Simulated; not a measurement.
# Te2Pd: what a guessed cell relaxes into

The task: take a trial cell of Te2Pd to zero force and stress.

The COD entry's cell or inner coordinates are ideal or old and differ from later refinements, so a difference from it is no clean test against experiment.

Method: DFT PBE, scalar-relativistic, plane waves, PAW.

**The experiment to reproduce.**

“Electronic transport properties of intermediately coupled superconductors: PdTe2 and Cu0.04PdTe2”, 2017, arxiv:1704.07194 reports, for a powder of Te2Pd at 300 K: lattice constant a 4.0368 Å; lattice constant c 5.1319 Å.

The results are compared with them further down.

## (1) The structure to begin with

The structure is trigonal, space group P-3m1 (No. 164). Conventional cell: a = 4.028 Å, b = 4.028 Å, c = 5.118 Å, α = 90.00°, β = 90.00°, γ = 120.00°. Te (site symmetry 3m) is surrounded by 3 Pd at 2.65 Å. Pd (site symmetry -3m) has 6 Te at 2.65 Å as nearest neighbours.

As a file:

```
Te Pd
1.0
     4.02800    0.00000    0.00000
    -2.01400    3.48835    0.00000
     0.00000    0.00000    5.11800
Te Pd
2 1
Direct
  0.33333 0.66667 0.25000
  0.66667 0.33333 0.75000
  0.00000 0.00000 0.00000
```

The start is a polymorph listed in a database, not an invented cell.

## (2) The guess as it stands, on a coarse mesh

Input file input.yaml:

```yaml
crystal:
  lattice:
    - [4.02799985, 0.0, 0.0]
    - [-2.01399992, 3.4883502, 0.0]
    - [0.0, 0.0, 5.11800003]
  atoms:
    - { symbol: Te, position: [0.33333333, 0.66666667, 0.25] }
    - { symbol: Te, position: [0.66666667, 0.33333333, 0.75] }
    - { symbol: Pd, position: [0.0, 0.0, 0.0] }
basis:
  ecutwfc: 420
kpoints:
  mp_grid: { grid: [6, 6, 4] }
hamiltonian:
  xc: pbe
scf:
  occupations: { method: gaussian, width: 0.1 }
  lower_state_search: "off"
output:
  forces: true
  stress: true
  eigenvalues: true
```

On the command line:

```
> dft run input.yaml --threads 1 --pin off --max-ram 2560MiB --backend cpu --events-out ev --progress --plain --runs-dir out
```

Log (excerpt; [...] marks lines left out):

```text
Warning: RAYON_NUM_THREADS=1 ignored (pool sized by the plan → 1); use --threads N
[...]
Pseudopotentials: kind: paw
Pseudopotential: Te, paw, valence charge 16, recommended cutoff 420 eV (normal), Te.paw
Pseudopotential: Pd, paw, valence charge 18, recommended cutoff 420 eV (normal), Pd.paw
Functional definition: PBE
[...]
Crystal: 3 atoms, lattice volume = 71.913 Å³
Basis set: ecut = 420 eV, 1409 PW (Γ), exchange–correlation on 54×54×72 points (8 copies of the dense FFT grid, shifted against one another)
Bands: 30, of which v1, the nominal top of the filled ones, is band 25 counted from 1 (24 counted from 0)
Symmetry: 12 space group operations
Space group: P-3m1 (ITA 164), of the structure as read, at distance tolerance 4.2e-5 Å
k-points: 24 of 144
[...]
SCF iter   1: F=—  HF=-20933.600626 eV  |F-HF|=—  |Δ(HF+E_count)|=         —  Δρ=2.13e-3  dr2=4.21e-3  ethr=1.77e-3  ⟨swp⟩=6.3  Hψ=3108  notcnv=0
[...]
SCF iter   6: F=-20933.601655 eV  HF=-20933.601655 eV  |F-HF|=7.48e-9  |Δ(HF+E_count)|=   1.59e-8  Δρ=5.59e-6  dr2=2.48e-8  ethr=2.00e-10  ⟨swp⟩=7.9  Hψ=3241  notcnv=0
[...]
SCF converged after 6 iterations
Free energy (F): -20933.601655 eV
[...]
E sigma→0 (E₀):  -20933.596729 eV
Entropy (-TS):   -0.009852 eV (-3.284 meV/atom)
Fermi energy:    13.356535 eV
[...]
--- Forces (eV/Å), atoms counted from 1 ---
  atom   1  Te     0.00000000    -0.00000000     1.01529168
  atom   2  Te    -0.00000000     0.00000000    -1.01529168
  atom   3  Pd     0.00000000    -0.00000000    -0.00000000
[...]
--- Stress (GPa, compression-positive) ---
        7.908370      -0.000000       0.000000
       -0.000000       7.908370      -0.000000
        0.000000      -0.000000       6.528351
  P = ⅓ Tr σ = 7.4484 GPa (74.484 kbar)
--- Band table (eV; the first three rows and the last of 24) ---
[...]
```

Run time: 4.1 s. Hardware: 1 thread of AMD EPYC 7R43 (Zen 3), shared host; peak memory 0.4 GiB.

Read-out: pressure 7.4 GPa, largest force 1.02 eV/Å, gap on this mesh none (metal). A guess like this is first relaxed loosely on the coarse mesh.

## (3) A loose first relaxation

input.yaml, as its differences from that of step 2:

```diff
@@ -22 +22,6 @@
   eigenvalues: true
+relax:
+  adjacent_minimum: "off"
+  f_tol: 0.04
+  max_steps: 70
+  cell: { stress_tol: 0.4 }
```

On the command line:

```
> dft run input.yaml --threads 1 --pin off --max-ram 2560MiB --backend cpu --events-out ev --progress --plain --runs-dir out
```

Log:

```text
Warning: RAYON_NUM_THREADS=1 ignored (pool sized by the plan → 1); use --threads N
Engine: dft, x86_64-unknown-linux-gnu
[... 4 set-up lines as earlier in the session ...]
  parameter kappa = 0.804
  parameter beta = 0.06672455060314922
  exchange = pbe_x(kappa = kappa, mu = beta*pi^2/3)
  correlation = pbe_c(beta = beta)
Crystal: 3 atoms, lattice volume = 71.913 Å³
Basis set: ecut = 420 eV, 1409 PW (Γ), exchange–correlation on 54×54×72 points (8 copies of the dense FFT grid, shifted against one another)
Bands: 30, of which v1, the nominal top of the filled ones, is band 25 counted from 1 (24 counted from 0)
[... 2 set-up lines as earlier in the session ...]
k-points: 24 of 144
Non-local potential: Te, projectors of the file, l = 0: 2, l = 1: 2, l = 2: 2, l = 3: 2
Non-local potential: Pd, projectors of the file, l = 0: 2, l = 1: 2, l = 2: 2, l = 3: 1
PAW form: soft (Blöchl's): semilocal exchange-correlation on the pseudo side does not see the compensation charge
PAW one-centre angular grid: Te, 590 points (default); XC on 64 Gauss nodes
PAW one-centre angular grid: Pd, 590 points (default); XC on 64 Gauss nodes
Initial density: superposition of atomic densities (neutral atoms: chi_scale 0, normalization atom), corrected by the library's trained network
Initial wavefunctions: pseudopotential atomic-orbital guess
Functional: x = pbe(κ = 0.804, μ = 0.2195149727645171), c = pbe(β = 0.06672455060314922)
SCF iter   1: F=—  HF=-20933.600626 eV  |F-HF|=—  |Δ(HF+E_count)|=         —  Δρ=2.13e-3  dr2=4.21e-3  ethr=1.77e-3  ⟨swp⟩=6.3  Hψ=3108  notcnv=0
preconditioner: auto → LDOS  [insulator: Δε(μ)=0.107 eV  Ē_g=9.041 eV  σ=0.100 eV  W_gap=0.55  n_scr=22 (ndim 8)  ℏωp=20.5 eV  f_vac=0.013  D(μ)=1.97/eV (n_scr^D=20)  ε∞_Penn≈6.2  β→1.0]
SCF iter   2: F=—  HF=-20933.601611 eV  |F-HF|=—  |Δ(HF+E_count)|=   9.84e-4  Δρ=4.87e-4  dr2=1.17e-4  ethr=8.43e-6  ⟨swp⟩=2.0  Hψ=1175  notcnv=0  defer=1
SCF iter   3: F=—  HF=-20933.601672 eV  |F-HF|=—  |Δ(HF+E_count)|=   6.10e-5  Δρ=3.72e-4  dr2=8.65e-5  ethr=2.34e-7  ⟨swp⟩=2.0  Hψ=1307  notcnv=0  defer=1
SCF iter   4: F=—  HF=-20933.601655 eV  |F-HF|=—  |Δ(HF+E_count)|=   1.67e-5  Δρ=4.86e-5  dr2=2.08e-6  ethr=1.73e-7  ⟨swp⟩=2.0  Hψ=1274  notcnv=0  defer=1
SCF iter   5: F=—  HF=-20933.601655 eV  |F-HF|=—  |Δ(HF+E_count)|=   1.27e-7  Δρ=2.00e-5  dr2=3.22e-7  ethr=4.16e-9  ⟨swp⟩=2.0  Hψ=1211  notcnv=0  defer=1
SCF iter   6: F=-20933.601655 eV  HF=-20933.601655 eV  |F-HF|=7.48e-9  |Δ(HF+E_count)|=   1.60e-8  Δρ=5.59e-6  dr2=2.48e-8  ethr=2.00e-10  ⟨swp⟩=7.9  Hψ=3249  notcnv=0
SCF 1 converged in 6 iterations: F = -20933.601655 eV  dr2 = 2.48e-8
relax step   1: F+E_penalty+E_count = -20933.60165508 eV  Δ(F+E_penalty+E_count) = +0.000e0 eV  max|allowed force component| = 1.015e0 eV/Å  Δτ_max = 0.0000 Å  P = +7.448 GPa  Ω = 71.913 Å³  (6 SCF iters, dr2 threshold 1.00e-7 eV, accepted)
Crystal: 3 atoms, lattice volume = 77.600 Å³
Basis set: ecut = 420 eV, 1505 PW (Γ), exchange–correlation on 54×54×72 points (8 copies of the dense FFT grid, shifted against one another)
Initial density: handed on by an earlier stage of this run
Initial wavefunctions: those handed on with the density
iter 1 solved again at ethr=9.83e-4 eV; its pass at ethr=3.10e-3 eV (dr2=4.91e-1 eV) is discarded
SCF iter   1: F=—  HF=-20933.660177 eV  |F-HF|=—  |Δ(HF+E_count)|=         —  Δρ=2.08e-2  dr2=4.96e-1  ethr=9.83e-4  ⟨swp⟩=1.0  Hψ=3798  notcnv=0
preconditioner: auto → LDOS  [insulator: Δε(μ)=0.111 eV  Ē_g=8.401 eV  σ=0.100 eV  W_gap=0.51  n_scr=22 (ndim 8)  ℏωp=19.8 eV  f_vac=0.012  D(μ)=2.05/eV (n_scr^D=20)  ε∞_Penn≈6.5  β→1.0]
SCF iter   2: F=—  HF=-20933.598443 eV  |F-HF|=—  |Δ(HF+E_count)|=   6.17e-2  Δρ=7.74e-3  dr2=3.31e-2  ethr=9.83e-4  ⟨swp⟩=2.1  Hψ=1010  notcnv=0
preconditioner: auto → Kerker (q_TF=auto, 2.536 Å⁻¹)  [metal: Δε(μ)=0.016 eV  Ē_g=8.253 eV  σ=0.100 eV  W_gap=0.09  n_scr=22 (ndim 8)  ℏωp=19.8 eV  f_vac=0.008  D(μ)=2.70/eV (n_scr^D=22)  β→0.5]
SCF iter   3: F=—  HF=-20933.596525 eV  |F-HF|=—  |Δ(HF+E_count)|=   1.92e-3  Δρ=2.17e-3  dr2=6.61e-3  ethr=6.63e-5  ⟨swp⟩=2.0  Hψ=1108  notcnv=0
SCF iter   4: F=—  HF=-20933.596142 eV  |F-HF|=—  |Δ(HF+E_count)|=   3.83e-4  Δρ=5.11e-4  dr2=4.16e-4  ethr=1.32e-5  ⟨swp⟩=1.9  Hψ=761  notcnv=0
SCF iter   5: F=—  HF=-20933.596101 eV  |F-HF|=—  |Δ(HF+E_count)|=   4.07e-5  Δρ=1.07e-4  dr2=1.74e-5  ethr=8.33e-7  ⟨swp⟩=2.0  Hψ=966  notcnv=0
SCF iter   6: F=—  HF=-20933.596128 eV  |F-HF|=—  |Δ(HF+E_count)|=   2.67e-5  Δρ=4.24e-5  dr2=2.86e-6  ethr=3.47e-8  ⟨swp⟩=3.0  Hψ=1351  notcnv=0
SCF iter   7: F=-20933.596128 eV  HF=-20933.596128 eV  |F-HF|=3.41e-8  |Δ(HF+E_count)|=   4.43e-7  Δρ=1.01e-5  dr2=1.67e-7  ethr=6.00e-10  ⟨swp⟩=6.3  Hψ=3185  notcnv=0
SCF 2 converged in 7 iterations: F = -20933.596128 eV  dr2 = 1.67e-7
relax step   2: F+E_penalty+E_count = -20933.59612822 eV  Δ(F+E_penalty+E_count) = +5.527e-3 eV  max|allowed force component| = 7.819e-1 eV/Å  Δτ_max = 0.1948 Å  P = -3.936 GPa  Ω = 77.600 Å³  energy of the carried Pulay correction = -1.419e-3 eV  (7 SCF iters, dr2 threshold 3.00e-7 eV, rejected (line search))
Crystal: 3 atoms, lattice volume = 77.006 Å³
Basis set: ecut = 420 eV, 1481 PW (Γ), exchange–correlation on 54×54×72 points (8 copies of the dense FFT grid, shifted against one another)
iter 1 solved again at ethr=1.42e-4 eV; its pass at ethr=3.10e-3 eV (dr2=7.10e-2 eV) is discarded
SCF iter   1: F=—  HF=-20933.746772 eV  |F-HF|=—  |Δ(HF+E_count)|=         —  Δρ=9.48e-3  dr2=7.69e-2  ethr=1.42e-4  ⟨swp⟩=1.0  Hψ=3374  notcnv=0
preconditioner: auto → LDOS  [metal: Δε(μ)=0.036 eV  Ē_g=8.492 eV  σ=0.100 eV  W_gap=0.20  n_scr=22 (ndim 8)  ℏωp=19.8 eV  f_vac=0.012  D(μ)=2.03/eV (n_scr^D=20)  β→1.0]
SCF iter   2: F=—  HF=-20933.738334 eV  |F-HF|=—  |Δ(HF+E_count)|=   8.44e-3  Δρ=3.19e-3  dr2=5.22e-3  ethr=1.42e-4  ⟨swp⟩=2.0  Hψ=965  notcnv=0
SCF iter   3: F=—  HF=-20933.737627 eV  |F-HF|=—  |Δ(HF+E_count)|=   7.08e-4  Δρ=1.37e-3  dr2=1.44e-3  ethr=1.04e-5  ⟨swp⟩=2.0  Hψ=1320  notcnv=0
SCF iter   4: F=—  HF=-20933.737425 eV  |F-HF|=—  |Δ(HF+E_count)|=   2.01e-4  Δρ=4.18e-4  dr2=1.70e-4  ethr=2.89e-6  ⟨swp⟩=2.2  Hψ=952  notcnv=0
SCF iter   5: F=—  HF=-20933.737400 eV  |F-HF|=—  |Δ(HF+E_count)|=   2.54e-5  Δρ=7.86e-5  dr2=4.92e-6  ethr=3.40e-7  ⟨swp⟩=2.9  Hψ=1307  notcnv=0
SCF iter   6: F=—  HF=-20933.737435 eV  |F-HF|=—  |Δ(HF+E_count)|=   3.50e-5  Δρ=1.19e-5  dr2=1.40e-7  ethr=9.85e-9  ⟨swp⟩=2.0  Hψ=1212  notcnv=0
SCF iter   7: F=—  HF=-20933.737435 eV  |F-HF|=—  |Δ(HF+E_count)|=   1.04e-8  Δρ=3.38e-6  dr2=7.93e-9  ethr=2.79e-10  ⟨swp⟩=2.9  Hψ=1333  notcnv=0
SCF iter   8: F=-20933.737435 eV  HF=-20933.737435 eV  |F-HF|=2.15e-10  |Δ(HF+E_count)|=   5.56e-9  Δρ=6.67e-7  dr2=2.87e-10  ethr=3.84e-12  ⟨swp⟩=5.5  Hψ=2660  notcnv=0
SCF 3 converged in 8 iterations: F = -20933.737435 eV  dr2 = 2.87e-10
relax step   3: F+E_penalty+E_count = -20933.73743510 eV  Δ(F+E_penalty+E_count) = -1.358e-1 eV  max|allowed force component| = 2.131e-1 eV/Å  Δτ_max = 0.0740 Å  P = -1.315 GPa  Ω = 77.006 Å³  energy of the carried Pulay correction = -1.276e-3 eV  (8 SCF iters, accepted)
Crystal: 3 atoms, lattice volume = 76.103 Å³
Basis set: ecut = 420 eV, 1457 PW (Γ), exchange–correlation on 54×54×72 points (8 copies of the dense FFT grid, shifted against one another)
iter 1 solved again at ethr=1.33e-5 eV; its pass at ethr=3.10e-3 eV (dr2=6.63e-3 eV) is discarded
SCF iter   1: F=—  HF=-20933.746241 eV  |F-HF|=—  |Δ(HF+E_count)|=         —  Δρ=2.34e-3  dr2=6.51e-3  ethr=1.33e-5  ⟨swp⟩=1.0  Hψ=3599  notcnv=0
preconditioner: auto → LDOS  [metal: Δε(μ)=0.054 eV  Ē_g=8.611 eV  σ=0.100 eV  W_gap=0.30  n_scr=22 (ndim 8)  ℏωp=20.0 eV  f_vac=0.012  D(μ)=1.82/eV (n_scr^D=8)  β→1.0]
SCF iter   2: F=—  HF=-20933.745358 eV  |F-HF|=—  |Δ(HF+E_count)|=   8.83e-4  Δρ=7.47e-4  dr2=3.09e-4  ethr=1.30e-5  ⟨swp⟩=2.0  Hψ=869  notcnv=0
SCF iter   3: F=—  HF=-20933.745342 eV  |F-HF|=—  |Δ(HF+E_count)|=   1.56e-5  Δρ=3.56e-4  dr2=1.14e-4  ethr=6.17e-7  ⟨swp⟩=2.0  Hψ=1320  notcnv=0
SCF iter   4: F=—  HF=-20933.745356 eV  |F-HF|=—  |Δ(HF+E_count)|=   1.36e-5  Δρ=1.28e-4  dr2=1.50e-5  ethr=2.28e-7  ⟨swp⟩=2.1  Hψ=1226  notcnv=0
SCF iter   5: F=—  HF=-20933.745354 eV  |F-HF|=—  |Δ(HF+E_count)|=   2.38e-6  Δρ=2.18e-5  dr2=7.09e-7  ethr=3.00e-8  ⟨swp⟩=2.1  Hψ=902  notcnv=0
SCF iter   6: F=-20933.745353 eV  HF=-20933.745353 eV  |F-HF|=2.10e-9  |Δ(HF+E_count)|=   7.85e-8  Δρ=3.39e-6  dr2=9.21e-9  ethr=6.00e-10  ⟨swp⟩=6.8  Hψ=3068  notcnv=0
SCF 4 converged in 6 iterations: F = -20933.745353 eV  dr2 = 9.21e-9
relax step   4: F+E_penalty+E_count = -20933.74535345 eV  Δ(F+E_penalty+E_count) = -7.918e-3 eV  max|allowed force component| = 3.692e-3 eV/Å  Δτ_max = 0.0188 Å  P = +0.102 GPa  Ω = 76.103 Å³  energy of the carried Pulay correction = -1.056e-3 eV  (6 SCF iters, dr2 threshold 3.00e-7 eV, accepted)
Basis set: ecut = 420 eV, 1457 PW (Γ), exchange–correlation on 60×60×72 points (8 copies of the dense FFT grid, shifted against one another)
Initial wavefunctions: pseudopotential atomic-orbital guess (no wavefunctions were taken with the density)
iter 1 solved again at ethr=5.79e-8 eV; its pass at ethr=3.10e-3 eV (dr2=2.89e-5 eV) is discarded
SCF iter   1: F=—  HF=-20933.744991 eV  |F-HF|=—  |Δ(HF+E_count)|=         —  Δρ=4.16e-4  dr2=3.34e-6  ethr=5.79e-8  ⟨swp⟩=3.8  Hψ=4949  notcnv=0
preconditioner: auto → LDOS  [metal: Δε(μ)=0.053 eV  Ē_g=8.624 eV  σ=0.100 eV  W_gap=0.29  n_scr=22 (ndim 8)  ℏωp=20.0 eV  f_vac=0.012  D(μ)=1.80/eV (n_scr^D=8)  β→1.0]
SCF iter   2: F=—  HF=-20933.746289 eV  |F-HF|=—  |Δ(HF+E_count)|=   1.30e-3  Δρ=2.45e-5  dr2=2.86e-7  ethr=6.68e-9  ⟨swp⟩=2.0  Hψ=1296  notcnv=0
SCF iter   3: F=—  HF=-20933.746289 eV  |F-HF|=—  |Δ(HF+E_count)|=   2.01e-7  Δρ=1.09e-5  dr2=7.84e-8  ethr=5.72e-10  ⟨swp⟩=2.0  Hψ=1321  notcnv=0
SCF iter   4: F=—  HF=-20933.746289 eV  |F-HF|=—  |Δ(HF+E_count)|=   5.02e-8  Δρ=2.15e-6  dr2=3.64e-9  ethr=1.57e-10  ⟨swp⟩=2.0  Hψ=1224  notcnv=0
SCF iter   5: F=-20933.746289 eV  HF=-20933.746289 eV  |F-HF|=5.09e-10  |Δ(HF+E_count)|=   2.00e-9  Δρ=9.51e-7  dr2=7.93e-10  ethr=3.84e-12  ⟨swp⟩=5.9  Hψ=3053  notcnv=0
SCF 5 converged in 5 iterations: F = -20933.746289 eV  dr2 = 7.93e-10
relax step   5: F+E_penalty+E_count = -20933.74628878 eV  Δ(F+E_penalty+E_count) = -9.353e-4 eV  max|allowed force component| = 3.793e-3 eV/Å  Δτ_max = 0.0000 Å  P = +0.092 GPa  Ω = 76.103 Å³  stress off target by 9.98e-2 GPa  SCF on the basis re-selected at this cell (its energy is not comparable with the rows above)  (5 SCF iters)
basis re-selected at this cell: Δ(F+E_penalty+E_count) = -9.353e-4 eV, ΔP = -0.010 GPa vs the last step (what re-selecting the basis moved, of the pressure what is left beyond the Pulay correction that the steps carried, after the strain that the cell walked since its last selection, with what the two solves' SCF thresholds leave and, on support functions, any second-order correction that the steps lacked; it is no measure of the basis error at this ecutwfc). The dense FFT grid was sized anew with the basis: this SCF ran on 30×30×36 points, the steps before it on 27×27×36, so part of this shift can come from that change (see relax.cell in the input reference). This SCF's stress stands 9.98e-2 GPa from its target on what of the cell is left free (relax.cell.stress_tol is 4.00e-1 GPa) and its largest allowed force component is 3.79e-3 eV/Å (relax.f_tol is 4.00e-2 eV/Å): within both
SCF converged after 5 iterations
Free energy (F): -20933.746289 eV
Harris-Foulkes:  -20933.746289 eV  (|F-HF|=5.09e-10)
Internal energy: -20933.737295 eV  (E = F + TS)
E sigma→0 (E₀):  -20933.741792 eV
Entropy (-TS):   -0.008994 eV (-2.998 meV/atom)
Fermi energy:    12.179833 eV
--- Per-component energies (eV) ---
  E_band       = -717.982772
  E_kinetic    = 874.317104
  E_local      = -4899.040187  (includes V_loc(G=0)·N_el)
  E_nonlocal   = -404.079816
  E_hartree    = 2610.207513
  E_xc         = -417.410291
  E_vxc        = -420.175261  (∫ρ·V_xc dr)
  E_paw        = -13074.946768  (= ΣΔE_a)
  E_vpaw       = -1089.419777  (= ΣTr[D̂ρ^β])
  E_aug_tail   = -0.000145  (compensation charges beyond the density's cutoff)
  E_ewald      = -5622.784705
  E_smearing   = -0.008994  (= −TS)
  E_closure    = 0.000000  (closes the sum)
  Σ components = -20933.746289   (vs F -20933.746289, Δ=0.00e0)
--- Forces (eV/Å), atoms counted from 1 ---
  atom   1  Te    -0.00000000    -0.00000000     0.00379301
  atom   2  Te     0.00000000     0.00000000    -0.00379301
  atom   3  Pd     0.00000000     0.00000000     0.00000000
  max |Σ_I F_I| component: 5.78e-19 eV/Å
--- Stress (GPa, compression-positive) ---
        0.099826      -0.000000      -0.000000
       -0.000000       0.099826      -0.000000
       -0.000000      -0.000000       0.076913
  P = ⅓ Tr σ = 0.0922 GPa (0.922 kbar)
--- Band table (eV; the first three rows and the last of 24) ---
  k-point 0: bands = ["-72.9059", "-38.6626", "-38.6626", "-38.5826", "-25.1423", "-25.1423", "-25.1422", "-25.1378", "-25.1215", "-25.1215", "-25.1049", "-25.1049", "-25.1039", "-25.1039", "-1.0789", "1.9574", "6.3167", "7.2856", "7.2856", "8.8844", "8.8844", "9.8902", "12.0260", "12.0260", "12.8142", "12.8142", "13.8774", "15.2677", "17.0530", "18.5416"]
  k-point 1: bands = ["-72.9059", "-38.6626", "-38.6626", "-38.5826", "-25.1419", "-25.1399", "-25.1399", "-25.1381", "-25.1252", "-25.1252", "-25.1047", "-25.1047", "-25.1029", "-25.1029", "-0.7919", "1.2223", "7.2534", "7.3336", "7.3336", "8.8703", "8.8703", "9.9610", "11.5663", "11.5663", "12.6227", "13.4185", "13.4185", "15.8110", "17.8232", "18.0721"]
  k-point 2: bands = ["-72.9059", "-38.6626", "-38.6626", "-38.5826", "-25.1415", "-25.1385", "-25.1354", "-25.1354", "-25.1307", "-25.1307", "-25.1046", "-25.1046", "-25.1020", "-25.1020", "-0.0811", "0.1683", "7.3837", "7.3837", "8.2894", "8.8586", "8.8586", "10.2703", "11.1726", "11.2774", "11.2774", "13.8975", "13.8975", "16.7911", "17.6448", "17.6448"]
  k-point 23: bands = ["-72.9059", "-38.6641", "-38.6641", "-38.5824", "-25.1424", "-25.1424", "-25.1358", "-25.1295", "-25.1282", "-25.1282", "-25.1032", "-25.1032", "-25.1030", "-25.1024", "0.9567", "0.9567", "6.8042", "6.8042", "7.7657", "8.5289", "8.6076", "8.6076", "9.0855", "9.6658", "9.6658", "14.4343", "14.4343", "19.1165", "19.2033", "19.2033"]
--- Relaxed structure (4 steps of the walk, 3 accepted, 1 SCFs on fresh bases) ---
  F+E_penalty+E_count = -20933.74628878 eV   max|allowed force component| = 3.793e-3 eV/Å   (the final SCF, on the basis selected at the relaxed cell)
  cell:  # Å, volume = 76.1025 Å³
    - [4.101512463484295, -2.9394358040657993e-9, 1.0045649215169333e-17]
    - [-2.0507562291965216, 3.5520139887856126, -1.0045649219325926e-17]
    - [1.2764060291073272e-17, -7.369333663299036e-18, 5.223725648001931]
  atoms:
    - { symbol: Te, position: [0.33333333333333337, 0.6666666666666666, 0.26077401423068386] }
    - { symbol: Te, position: [0.6666666666666667, 0.3333333333333333, 0.7392259857693162] }
    - { symbol: Pd, position: [2.278408962112814e-35, 3.067241032394798e-36, -1.6724674856481093e-35] }
```

It took 11 s on 1 thread of AMD EPYC 7R43 (Zen 3), shared host; peak memory 0.43 GiB.

The steps of the relaxation:

| step | energy from step 1 (eV/cell) | largest force component (eV/Å) | pressure (GPa) | volume (Å³) |
| --- | --- | --- | --- | --- |
| 1 | 0.0000 | 1.0153 | 7.45 | 71.91 |
| 2 | 0.0055 | 0.7819 | -3.94 | 77.60 |
| 3 | -0.1358 | 0.2131 | -1.31 | 77.01 |
| 4 | -0.1437 | 0.0037 | 0.10 | 76.10 |
| 5 | -0.1446 | 0.0038 | 0.09 | 76.10 |

Step 1 is the start. Step 5 repeats the geometry before it on a plane-wave basis chosen anew for that cell, so its energy need not be comparable with the rows above. Step 2 was tried and not accepted.

|  | before | after | change |
| --- | --- | --- | --- |
| a (Å) | 4.028 | 4.102 | +1.8 % |
| b (Å) | 4.028 | 4.102 | +1.8 % |
| c (Å) | 5.118 | 5.224 | +2.1 % |
| volume (Å³/atom) | 23.97 | 25.37 | +5.8 % |
| shortest distance (Å) | 2.654 | 2.732 | +2.9 % |
| space group (0.01 Å) | P-3m1 | P-3m1 | same |

Forces and stress were held to the start's 12 operations: a distortion of lower symmetry was not tested.

(Continued in part 2 of 2.)
